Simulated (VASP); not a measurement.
## SnAs: relaxation of cell and atoms with PBEsol

SnAs:

```
CELL_PARAMETERS angstrom
0.00000 2.84050 2.84050
2.84050 0.00000 2.84050
2.84050 2.84050 0.00000
ATOMIC_POSITIONS crystal
Sn 0.00000 0.00000 0.00000
As 0.50000 0.50000 0.50000
```

```
Program                : VASP 6.6.1
Task                   : relaxation of cell and atoms
Functional             : PBEsol
Potentials or basis    : VASP PAW PBE potentials, release 64 (Sn_d, As)
Cutoff                 : 520 eV
k mesh                 : 10 × 10 × 10
Occupations            : gaussian, width 0.02 eV
Spin                   : no spin polarisation
Further INCAR settings : ALGO = Fast; EDIFF = 1e-07; IBRION = 2; EDIFFG = -0.002; NSW = 80; ISIF = 3
```

```yaml
Relaxed_volume: 23.36 Å³/atom
Relaxed_cell: a = 4.042 Å, b = 4.042 Å, c = 4.042 Å, α = 60.00°, β = 60.00°, γ = 60.00°
Space_group_after_relaxing_to_0.05_Å: Fm-3m (No. 225)
Energy_gained_by_relaxing: 2.0 meV/atom
Ionic_steps: 3
Pressure_after_relaxing: 0.0 GPa
Band_gap_on_the_k_mesh: none (metal or under the smearing width)
```

The path:
```
step  energy change (eV)  largest force (eV/Å)  pressure (GPa)  volume (Å³)
   1              0.0000                0.0000            1.48        45.84
   2             -0.0025                0.0000           -0.86        47.26
   3             -0.0039                0.0000            0.00        46.71
```

Final structure:
```yaml
crystal:
  lattice:
    - [0.00000, 2.85845, 2.85845]
    - [2.85845, 0.00000, 2.85845]
    - [2.85845, 2.85845, 0.00000]
  atoms:
    - { symbol: Sn, position: [0.00000, 0.00000, 0.00000] }
    - { symbol: As, position: [0.50000, 0.50000, 0.50000] }
```

Levels at points of the mesh, in eV from the Fermi level:
| k point | band 6 | band 7 | band 8 | band 9 | band 10 | band 11 | band 12 | band 13 |
| --- | --- | --- | --- | --- | --- | --- | --- | --- |
| (0.00, 0.00, 0.00) | -13.34 | -2.78 | -1.21 | -1.21 | -1.21 | 5.35 | 5.35 | 5.36 |
| (0.50, 0.00, 0.00) | -11.23 | -8.65 | -0.73 | -0.73 | 0.71 | 1.22 | 1.22 | 2.26 |
| (0.50, 0.50, 0.00) | -10.67 | -5.99 | -5.68 | -3.44 | -3.44 | 2.54 | 7.43 | 7.43 |

Wall time 35 s on 1 thread of Intel(R) Xeon(R) 6975P-C (Granite Rapids), with other jobs on the host, peak memory 0.19 GiB.

Caveat: the PAW data sets were made with another functional, which shifts forces and pressure a little. Zero-point motion and thermal expansion aren't in these numbers.
